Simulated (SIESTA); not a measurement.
**Bi2O3 under changes of volume**

One of the cells (15.245 Å³/atom); the others are scaled copies at fixed shape and fractional positions:

```
CELL_PARAMETERS angstrom
3.85352 0.00000 0.00000
-1.92676 3.33725 0.00000
0.00000 0.00000 5.92726
ATOMIC_POSITIONS crystal
Bi 0.33333 0.66667 0.24352
Bi 0.66667 0.33333 0.75648
O 0.00000 0.00000 0.00000
O 0.33333 0.66667 0.63152
O 0.66667 0.33333 0.36848
```

Measurements of this composition are mostly on another form, of space group No. 14.

| Item | Value |
| --- | --- |
| Program | SIESTA 5.4.2 |
| Functional | PBEsol |
| Potentials or basis | PseudoDojo 0.4 standard (PBEsol files) |
| Basis | DZP (energy shift 0.003 Ry; two zetas on semicore shells) |
| Grid cutoff | 800 Ry |
| Energy shift | 0.003 Ry |
| k mesh | 6 × 6 × 4 |
| Occupations | fermi-dirac, width 0.05 eV |
| Spin | no spin polarisation |

```csv
volume (Å³/atom),energy over the lowest point (meV/atom),pressure (GPa),gap on the mesh (eV),largest force (eV/Å)
14.330,?,?,?,?
14.635,26.46,9.9,1.03,0.986
14.940,11.27,6.2,1.02,0.764
15.245,2.66,2.9,1.01,0.568
15.550,0.00,0.0,1.00,0.380
15.855,2.56,-2.6,0.99,0.204
16.160,9.89,-5.0,0.98,0.092
```

Problem. What does the run at 14.330 Å³/atom give?

Solution. Energy over the lowest point 49.01 meV/atom; pressure 14.0 GPa; gap on the mesh 1.03 eV; largest force 1.227 eV/Å.

Worked out: A Birch-Murnaghan fit of order 3 (a polynomial in V^(-2/3)) to the other rows has its minimum at 15.55 Å³/atom with B0 = V·E''(V) = 141 GPa and B' = 4.7 at fixed shape and positions, which overstates the stiffness. It gives 49.04 meV/atom at 14.330 Å³/atom, against the run's 49.01, and -dE/dV = 14.0 GPa, against 14.0. 

Energies are extrapolated to zero smearing.

Caveats: spin-orbit coupling is left out, which as a rule narrows the gap of such compounds by several tenths of an eV; the basis of atomic orbitals isn't converged, which shifts pressures, moduli and gaps; forces of over 1 eV/Å show positions far from the minimum, so gaps and moduli don't describe the material at rest (some runs).

A mesh can miss the band edges.

Timing: 7 timed runs behind this (PBEsol single point; inputs of 5 atoms) needed 88 s to 1.7 min of wall time each (median 94 s), on one thread of Intel Xeon Platinum 8375C (Ice Lake). Launch command of the longest: `siesta < Bi2O3.fdf > Bi2O3.out 2>&1`. The hosts were shared with other jobs.
